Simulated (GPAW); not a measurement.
Crystal: In.

```
CELL_PARAMETERS angstrom
-1.88253 1.88253 1.88253
1.88253 -1.88253 1.88253
1.88253 1.88253 -1.88253
ATOMIC_POSITIONS crystal
In 0.00000 0.00000 0.00000
```

This isn't the form of In at room conditions, which is tetragonal.

```yaml
Program: GPAW 26.7.0
Task: relaxation of cell and atoms
Functional: PBEsol
Potentials_or_basis: PAW data sets generated in the run's folder for this functional
Cutoff: 600 eV
Basis: pw
k_mesh: 10 × 10 × 10
Occupations: fermi-dirac, width 0.05 eV
Spin: no spin polarisation
```

At the start: pressure -1.7 GPa; volume 26.69 Å³/atom.

How do energy, volume and symmetry change on relaxing?

Over 3 steps the energy falls by 5.8 meV/atom and the volume is 25.51 Å³/atom (-4.4 %); space group Im-3m (No. 229, to 0.05 Å).

The path:
| step | energy change (eV) | largest force (eV/Å) | pressure (GPa) | volume (Å³) |
| --- | --- | --- | --- | --- |
| 1 | 0.0000 | 0.0000 | -1.66 | 26.69 |
| 2 | -0.0027 | 0.0000 | -1.24 | 26.37 |
| 3 | -0.0058 | 0.0000 | 0.09 | 25.51 |

Final structure:
```xyz
1
Lattice="-1.8543 1.8543 1.8543 1.8543 -1.8543 1.8543 1.8543 1.8543 -1.8543" Properties=species:S:1:pos:R:3 pbc="T T T"
In    0.0000    0.0000    0.0000
```

Caveat: the real-space grid changes only in steps as the cell moves.

Cost: the PBEsol cell relaxation behind this took 24 s (wall time) on one thread of Arm Neoverse V2. The host was shared, so the time is rough.
